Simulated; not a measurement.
## NMR crystallography of BiBr₃: given against relaxed positions

Start: an entry of the Crystallography Open Database (COD), taken as it stands.

```cif
data_BiBr3
_symmetry_space_group_name_H-M 'C2/m'
_symmetry_Int_Tables_number 12
_cell_length_a 7.2490
_cell_length_b 12.5280
_cell_length_c 6.8490
_cell_angle_alpha 90.000
_cell_angle_beta 110.680
_cell_angle_gamma 90.000
loop_
_atom_site_label
_atom_site_type_symbol
_atom_site_symmetry_multiplicity
_atom_site_Wyckoff_symbol
_atom_site_fract_x
_atom_site_fract_y
_atom_site_fract_z
Bi Bi 4 g 0.5000 0.6750 0.0000
Br3 Br 4 i 0.2240 0.0000 0.2020
Br5 Br 8 j 0.7810 0.1810 0.2640
```

One atom of each set is listed; the run and its k-mesh use a cell of 8 atoms with edges of 7.24, 7.24, 6.85 Å.

All values are calculated (DFT, r2SCAN, plane waves and PAW, scalar-relativistic, 500 eV cutoff, Γ-centred 6×6×5 k-points, Fermi–Dirac smearing 0.01 eV), not measured.

The largest force at the start is 1.2 eV/Å. Relaxing the ions at fixed cell moves them by 0.379 Å at most (atom 3, Br) and 0.240 Å rms.

| site | moved (Å) | first shell before | first shell after | V_zz before (10²¹ V/m²) | η before |
| --- | --- | --- | --- | --- | --- |
| Bi | 0.107 | 6 Br at 2.79–2.84 Å | 6 Br at 2.88 Å | -4.65 | 0.20 |
| Br3 | 0.379 | 2 Bi at 2.79 Å, angle 104° | 2 Bi at 2.88 Å, angle 93° | 22.5 | 0.95 |
| Br5 | 0.195 | 2 Bi at 2.80–2.84 Å, angle 93° | 2 Bi at 2.88 Å, angle 93° | -21.9 | 0.09 |

Q: What are V_zz and η after the relaxation?

A: 

```json
{"site": "Bi", "V_zz after": "1.81", "η after": "0.22", "change of V_zz": "–"}
{"site": "Br3", "V_zz after": "-24.3", "η after": "0.08", "change of V_zz": "–"}
{"site": "Br5", "V_zz after": "-24.4", "η after": "0.11", "change of V_zz": "-2.46"}
```

The largest change of V_zz along a kept axis is on Br5, from -21.9 to -24.4. The whole tensor moves most on Br3, by 13.68 along its most changed direction. In per cent, |V_zz| changes by +11 on Br (all sites that start above 0.5, bar those whose gradient vanishes or changes sign or whose main axis turns by over 40°). On Br3, Bi the largest principal value lies along another axis in the second run, so the two V_zz can't be compared directly.

Spin–orbit coupling is left out, which by the program's warning shifts gradients at and beside Bi by some per cent, and by up to a factor of two.

Of two timed runs behind this (inputs of 8 atoms), the shorter took 1.8 min of wall time and the longer 7.5 min, on one thread of Arm Neoverse V2. Launch command: `dft run input.yaml --threads 1 --pin off --max-ram 3072MiB --backend cpu --events-out ev --progress --plain --runs-dir out`. The hosts were shared, so the times are rough. The program was a development build.
